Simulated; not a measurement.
# MgCu₂: hydrostatic pressure series

Method: DFT PBEsol, scalar-relativistic, plane waves, PAW. Settings: 420 eV cutoff, 10×10×10 k-mesh, Gaussian smearing of 0.10 eV, no spin polarisation.

Starting point, cell and atoms relaxed:

```xyz
6
Lattice="0.0000 3.4677 3.4677 3.4677 0.0000 3.4677 3.4677 3.4677 0.0000" Properties=species:S:1:pos:R:3 pbc="T T T"
Mg    0.0000    0.0000    0.0000
Mg    1.7338    1.7338    1.7338
Cu    4.3346    4.3346    4.3346
Cu    4.3346    2.6007    2.6007
Cu    2.6007    2.6007    4.3346
Cu    2.6007    4.3346    2.6007
```

Cell and atoms are relaxed at each pressure within the symmetry of the start, at zero temperature, so transitions that lower the symmetry aren't seen. The k-mesh given is that at zero pressure and may differ at others. a, b and c are the lengths of the cell vectors above. ΔH is E + PV over the energy at zero pressure.

```
P (GPa) V (Å³/atom) V/V0  a (Å) b (Å) c (Å)  ΔH (eV/atom)
     -1        14.04  1.010  4.920  4.920  4.920        -0.087
      0        13.90  1.000  4.904  4.904  4.904         0.000
      1        13.77  0.990  4.888  4.888  4.888         0.086
      4        13.42  0.965  4.847  4.847  4.847         0.341
     12        12.68  0.912  4.756  4.756  4.756         0.991
     25        11.81  0.849  4.644  4.644  4.644         1.983
     50        10.71  0.770  4.496  4.496  4.496         3.732
     90         9.63  0.693  4.339  4.339  4.339         6.260
```

Time and hardware: 8 of the runs behind this (inputs of 6 atoms) took 31 to 55 s of wall time each (median 44 s), on one thread of AMD EPYC 7R43 (Zen 3) or Arm Neoverse V2. Of these: PBEsol cell relaxation, 46 s. Launch command: `dft run input.yaml --threads 1 --pin off --max-ram 2560MiB --backend cpu --events-out ev --progress --plain --runs-dir out`. The hosts were shared with other jobs. The program was a development build.
